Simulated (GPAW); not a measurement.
The system is BaTaO3.

```xyz
5
Lattice="4.1308 0.0000 0.0000 0.0000 4.1308 0.0000 0.0000 0.0000 4.1308" Properties=species:S:1:pos:R:3 pbc="T T T"
Ta    2.0654    2.0654    2.0654
Ba    0.0000    0.0000    0.0000
O     2.0654    2.0654    0.0000
O     2.0654    0.0000    2.0654
O     0.0000    2.0654    2.0654
```

The cell comes from a database or a generator and needn't be the stable form of this composition.

Program: GPAW 26.7.0. Alike in all runs: task band structure; no spin polarisation; cell as given; cutoff (eV) 800; smearing fermi-dirac 0.05 eV.

Order these runs on this cell by their pressure, lowest first.
A. level PBEsol+U; potentials or basis PAW data sets generated in the run's folder for this functional, pw; U Ta d U = 8 eV; k mesh 7 × 7 × 7
B. level PBEsol+U; potentials or basis PAW data sets generated in the run's folder for this functional, pw; U Ta d U = 6 eV; k mesh 7 × 7 × 7
C. level PBEsol+U; potentials or basis PAW data sets generated in the run's folder for this functional, pw; U Ta d U = 1 eV; k mesh 7 × 7 × 7
D. level r2SCAN; potentials or basis GPAW PAW data sets (gpaw-data 1.2.1), pw; k mesh 5 × 5 × 5

C (-6.2 GPa), D (-4.1 GPa), B (-1.9 GPa), A (0.1 GPa).

Caveats: an odd number of electrons without spin polarisation forces a metal; a magnetic or distorted state may lie lower; U without spin polarisation on a metal has little footing (some runs); the PAW data sets were made with another functional, which shifts forces and pressure a little (some runs).

Not every run made on this cell is shown here.

Wall time of the runs with 5 atoms in the input: PBEsol+U band structure (3 runs), 3.5 to 4.2 min each on one thread of Intel Xeon Platinum 8488C (Sapphire Rapids); r2SCAN band structure, 10 min on one thread of Arm Neoverse V1. This isn't a like-for-like benchmark. The hosts were shared, so the times are rough.
